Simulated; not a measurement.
These are results of an electronic-structure code, DFT PBE, scalar-relativistic, plane waves, PAW, not measurements. All cells share a 420 eV cutoff and Γ-centred k meshes spaced about 0.3 Å⁻¹ or finer (0.25 for metals, 2π included). No spin polarisation. Cell and atoms relax within the symmetry of the start, first on a coarse mesh.

One candidate of a structure search for NaGa₄ was a random cell (P4mm), with a guessed size:

Space group P4mm (No. 99). a = 5.686 Å, b = 5.686 Å, c = 3.051 Å, α = 90.00°, β = 90.00°, γ = 90.00°
| atom | site | symmetry | x | y | z |
| --- | --- | --- | --- | --- | --- |
| Na | 1b | 4mm | 0.5000 | 0.5000 | 0.9880 |
| Ga | 4e | .m. | 0.3142 | 0.0000 | 0.5976 |

Question: Where does the relaxation end?

Answer: It goes from P4mm at 19.7 Å³/atom to P4/mmm at 22.2 Å³/atom. Conventional cell: a = 6.052 Å, c = 3.037 Å. Na is surrounded by 2 Na at 3.04 Å; around Ga lie 3 Ga at 2.47–2.54 Å.

```xyz
5
Lattice="6.0524 0.0000 0.0000 0.0000 6.0524 0.0000 0.0000 0.0000 3.0365" Properties=species:S:1:pos:R:3 pbc="T T T"
Na    3.0262    3.0262    0.0000
Ga    1.7926    0.0000    1.5183
Ga    4.2598    0.0000    1.5183
Ga    0.0000    1.7926    1.5183
Ga    0.0000    4.2598    1.5183
```

Question: How far does this end lie above the lowest NaGa₄ cell of the search, and what is that cell?

Answer: It lies 150 meV/atom above the lowest cell, into which a cell as deposited in COD also relaxes. Space group I4/mmm (No. 139), tetragonal, a = 4.282 Å, c = 11.314 Å. Na is surrounded by 8 Ga at 3.28 Å and 8 Ga at 3.55 Å; around Ga on a site of symmetry -4m2 lie 4 Ga at 2.66 Å, 4 Ga at 3.03 Å and 4 Na at 3.55 Å; Ga on a site of symmetry 4mm has 5 Ga at 2.51–2.66 Å and 4 Na at 3.28 Å. Counting all near atoms (those within 1.25 times the shortest distance at each site; a plus sign parts nearer from farther groups; a slash parts the counts of unlike sites), the guess's end has Na 2+16, Ga 3+2 and the lowest cell has Na 16, Ga 5/4+4. The lowest cell has 20.7 Å³/atom and no gap on its mesh; the guess's end has none either.

The guess's end is held by its symmetry and can be a saddle point. Forms with larger cells weren't tried and may lie lower. Some structure types and database cells were kept out of the candidates from the start, so a known form may be missing.

Time and hardware: 5 of the runs behind this (PBE cell relaxation; inputs of 5 atoms) took 23 s to 1.7 min of wall time each (median 95 s), on one thread of Intel Xeon at 2.7 GHz. Launch command: `dft run input.yaml --threads 1 --pin off --max-ram 2560MiB --backend cpu --events-out ev --progress --plain --runs-dir out`. The hosts were shared, so the times are rough. The program was a development build.
